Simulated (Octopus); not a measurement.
TlI under changes of volume

One of the cells (36.991 Å³/atom); the others are scaled copies at fixed shape and fractional positions:

```
Tl I
1.0
     4.19800    0.00000    0.00000
     0.00000    4.19800    0.00000
     0.00000    0.00000    4.19800
Tl I
1 1
Direct
  0.00000 0.00000 0.00000
  0.50000 0.50000 0.50000
```

```yaml
Program: Octopus 16.4
Functional: PBEsol
Potentials_or_basis: pseudodojo_pbesol (PseudoDojo 0.4, PBEsol)
Grid_spacing: 0.127 Å
k_mesh: 6 × 6 × 6
Occupations: fermi-dirac, width 0.05 eV
Spin: no spin polarisation
```

| volume (Å³/atom) | energy over the lowest point (meV/atom) | gap on the mesh (eV) |
| --- | --- | --- |
| 34.772 | 0.82 | 1.28 |
| 35.511 | 0.00 | 1.37 |
| 36.251 | 0.78 | 1.45 |
| 36.991 | 3.96 | 1.52 |
| 37.731 | ? | ? |
| 38.471 | 15.85 | 1.65 |
| 39.211 | 23.32 | 1.71 |

**Question.** What does the run at 37.731 Å³/atom give?

**Answer.** Energy over the lowest point 8.88 meV/atom; gap on the mesh 1.59 eV.

Worked out: A Birch-Murnaghan fit of order 3 (a polynomial in V^(-2/3)) to the other rows has its minimum at 35.50 Å³/atom with B0 = V·E''(V) = 25 GPa and B' = 6.1. It gives 9.12 meV/atom at 37.731 Å³/atom, against the run's 8.88. A parabola through the other rows of the gap, of slope 3.31 eV per unit of ln V there, gives 1.59 eV, against the run's 1.59.

Energies are extrapolated to zero smearing.

Caveats: spin-orbit coupling is left out, which as a rule narrows the gap of such compounds by several tenths of an eV.

A mesh can miss the band edges.

Cost: 7 timed runs behind this (PBEsol equation of state; inputs of 2 atoms) took 3.7 to 4.1 min of wall time each (median 4 min), on one thread of Arm Neoverse V1. Launch command: `OMP_NUM_THREADS=1 octopus > out.log`. The hosts were shared with other jobs.
